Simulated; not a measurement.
Sensitivity of the gradients in Ba6Y2Ti4O17 to the input

Cell: a computed structure from the Materials Project (it need not be an observed phase), taken as it stands.

Space group P6_3/mmc (No. 194); a = 6.0023, c = 30.0197 Å, γ = 120.00°.

| site | Wyckoff | site symmetry | x | y | z |
| --- | --- | --- | --- | --- | --- |
| Ba1 | 4f | 3m. | 0.3333 | 0.6667 | 0.3155 |
| Ba3 | 4f | 3m. | 0.3333 | 0.6667 | 0.9104 |
| Ba7 | 2a | -3m. | 0.0000 | 0.0000 | 0.0000 |
| Ba10 | 2b | -6m2 | 0.0000 | 0.0000 | 0.7500 |
| Y | 4e | 3m. | 0.0000 | 0.0000 | 0.1269 |
| Ti17 | 4f | 3m. | 0.3333 | 0.6667 | 0.7962 |
| Ti21 | 4f | 3m. | 0.3333 | 0.6667 | 0.0547 |
| O25 | 6h | mm2 | 0.9632 | 0.4816 | 0.2500 |
| O31 | 12k | .m. | 0.1758 | 0.8242 | 0.8303 |
| O43 | 12k | .m. | 0.8318 | 0.1682 | 0.9226 |
| O49 | 4f | 3m. | 0.6667 | 0.3333 | 0.4956 |

One atom of each set is listed.

Reference run. Level of theory: DFT, PBE, plane waves and PAW, scalar-relativistic, 420 eV cutoff, Γ-centred 4×4×1 k-points, Fermi–Dirac smearing 0.02 eV.

Q: The input is changed as follows: `scf.lower_state_search`: not typed → off; `scf.occupations.method`: fermi_dirac → gaussian; `scf.occupations.width`: 0.02 → 0.15. What happens to V_zz (10²¹ V/m²) and η?

A: 

```tsv
site	V_zz reference	η reference	V_zz changed	η changed
Ba1	6.05	0.00	6.05	0.00
Ba3	-13.74	0.00	-13.74	0.00
Ba7	-13.99	0.00	-13.99	0.00
Ba10	3.71	0.00	3.71	0.00
Y	-3.99	0.00	-3.99	0.00
Ti17	-0.61	0.00	-0.61	0.00
Ti21	-3.08	0.00	-3.08	0.00
O25	-1.66	0.98	-1.66	0.98
O31	-0.82	0.31	-0.82	0.31
O43	0.86	0.61	0.86	0.61
O49	-1.57	0.00	-1.57	0.00
```

All printed values agree. The gap of 2.7 eV is far wider than the smearing, so the levels stay full or empty whatever the smearing's form; with a small gap this would fail. SCF iterations: 8 and 8.

On the reference run: Without spin–orbit coupling (the program notes it for Ba and Y) the gradients can shift by some per cent, and by up to a factor of two, as the program warns.

Of two timed runs behind this (inputs of 58 atoms), the shorter needed 76 s of wall time and the longer 78 s, on one thread of Intel Xeon Gold 6455B (Sapphire Rapids). Launch command: `dft run input.yaml --threads 1 --pin off --max-ram 3072MiB --backend cpu --events-out ev --progress --plain --runs-dir out`. The hosts were shared, so the times are rough. The program was a development build.
